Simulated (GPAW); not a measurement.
Crystal: MnNi3.

```xyz
4
Lattice="3.5930 0.0000 0.0000 0.0000 3.5930 0.0000 0.0000 0.0000 3.5930" Properties=species:S:1:pos:R:3 pbc="T T T"
Ni    1.7965    1.7965    0.0000
Ni    1.7965    0.0000    1.7965
Ni    0.0000    1.7965    1.7965
Mn    0.0000    0.0000    0.0000
```

Base run:

* Program: GPAW 26.7.0
* Functional: PBEsol
* Potentials or basis: PAW data sets generated in the run's folder for this functional
* Cutoff: 600 eV
* Basis: pw
* k mesh: 7 × 7 × 7
* Occupations: fermi-dirac, width 0.05 eV
* Spin: no spin polarisation

Its results: band gap on the k mesh none (metal or under the smearing width); pressure -20.6 GPa.

Problem. The run is repeated on the same cell with these changes: spin from no spin polarisation to collinear spin, antiferromagnetic start. What comes out?

Solution. Band gap on the k mesh none (metal or under the smearing width); pressure -11.6 GPa; net moment -4.77 μB per cell; site moments Ni -0.55; Mn -3.13 μB.

Caveats: the stock nickel data set gives pressures a few GPa off other programs.

Timing: of two timed runs behind this (PBEsol single point; inputs of 4 atoms), the shorter took 58 s of wall time and the longer 4.9 min, on one thread of Arm Neoverse V1. The hosts were shared, so the times are rough.
